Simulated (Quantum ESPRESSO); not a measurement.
Crystal: LiHF2.

```
F Li H
1.0
     1.46698    0.84696    4.36669
    -1.46698    0.84696    4.36669
     0.00000   -1.69393    4.36669
F Li H
2 1 1
Direct
  0.58670 0.58670 0.58670
  0.41330 0.41330 0.41330
  0.00000 0.00000 0.00000
  0.50000 0.50000 0.50000
```

The cell comes from a database or a generator and needn't be the stable form of this composition.

* Program: Quantum ESPRESSO 7.5
* Task: single point
* Functional: PBE
* Potentials or basis: SSSP 1.3 efficiency PBE
* Cutoff: 816 eV
* Density cutoff: 6531 eV
* k mesh: 11 × 11 × 11
* Occupations: fermi-dirac, width 0.05 eV
* Spin: no spin polarisation

On this cell: pressure 4.7 GPa; largest force 0.095 eV/Å; band gap on the k mesh 8.44 eV, indirect (least direct gap 8.64 eV).

The same run follows on a disturbed copy (atoms moved at random, drawn with an rms of 0.05 Å):

```
F Li H
1.0
     1.46698    0.84696    4.36669
    -1.46698    0.84696    4.36669
     0.00000   -1.69393    4.36669
F Li H
2 1 1
Direct
  0.55594 0.61184 0.59409
  0.41258 0.41601 0.40779
  0.99592 0.99735 0.00206
  0.50737 0.48551 0.50743
```

Problem. What does the disturbed cell give?

Solution. The energy moves by +5.9 meV/atom; pressure 3.9 GPa; largest force 0.474 eV/Å; band gap on the k mesh 8.31 eV, indirect (least direct gap 8.48 eV).

Forces in eV/Å, atoms in the order of the input:
```
F    0.328  0.008 -0.342
F    0.148 -0.073  0.353
Li  -0.112 -0.007  0.108
H   -0.363  0.072 -0.119
```

Stress tensor (GPa, compression positive):
```
 4.43  0.14 -0.80
 0.14  4.48 -0.33
-0.80 -0.33  2.67
```

Caveats: an odd mesh through Γ misses points on the zone boundary, where band edges often lie.

Time and hardware: of two timed runs behind this (PBE single point; inputs of 4 atoms), the shorter took 2 min of wall time and the longer 9.8 min, on one thread of Arm Neoverse V1. Launch command: `OMP_NUM_THREADS=1 pw.x -in pw.in > pw.out`. The hosts were shared with other jobs, which can slow a run.
